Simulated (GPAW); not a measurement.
Here is a GPAW 26.7.0 calculation.

The input run.py:

```python
from ase import Atoms
from ase.filters import FrechetCellFilter
from ase.io import write
from ase.optimize import BFGS
from gpaw import GPAW, PW, setup_paths

setup_paths.insert(0, '.')

atoms = Atoms(['Ru', 'Ru'],
              cell=[[2.7058, 0.0, 0.0],
                    [-1.3529, 2.3432915376, 0.0],
                    [0.0, 0.0, 4.2819]],
              scaled_positions=[[0.6666666667, 0.3333333333, 0.75],
                                [0.3333333333, 0.6666666667, 0.25]],
              pbc=True)

calc = GPAW(mode=PW(600),
            xc='PBEsol',
            kpts={'size': (8, 8, 5), 'gamma': True},
            occupations={'name': 'fermi-dirac', 'width': 0.05},
            nbands=29,
            convergence={'density': 1e-05, 'forces': 0.0001},
            maxiter=150,
            txt='gpaw.txt')
atoms.calc = calc
opt = BFGS(FrechetCellFilter(atoms), trajectory='relax.traj', logfile='-')
done = opt.run(fmax=0.02, steps=60)
calc.write('gs.gpw')
write('result.traj', atoms)
print('Converged:', done)
print('Cell:', atoms.cell.cellpar().round(4))
print('Volume:', round(atoms.get_volume(), 4))
print(atoms.get_scaled_positions().round(5))
```

Potentials or basis: PAW data sets generated in the run's folder for this functional, pw.

Command:

```bash
$ gpaw-setup -f PBEsol Ru
$ OMP_NUM_THREADS=1 python run.py
```

**Question.** Predict the relaxed volume.

**Answer.** 13.26 Å³/atom.

**Question.** Estimate the relaxed cell.

**Answer.** a = 2.686 Å, b = 2.686 Å, c = 4.246 Å, α = 90.00°, β = 90.00°, γ = 120.00°.

The path:
| step | energy change (eV) | largest force (eV/Å) | pressure (GPa) | volume (Å³) |
| --- | --- | --- | --- | --- |
| 1 | 0.0000 | 0.0000 | -7.46 | 27.15 |
| 2 | -0.0115 | 0.0000 | -3.13 | 26.78 |
| 3 | -0.0135 | 0.0000 | 0.11 | 26.53 |

Caveat: the real-space grid changes only in steps as the cell moves.

Time and hardware: the PBEsol cell relaxation behind this (2 atoms in its input) needed 50 s of wall time on one thread of Arm Neoverse V1. The host was shared with other jobs, which can slow a run.
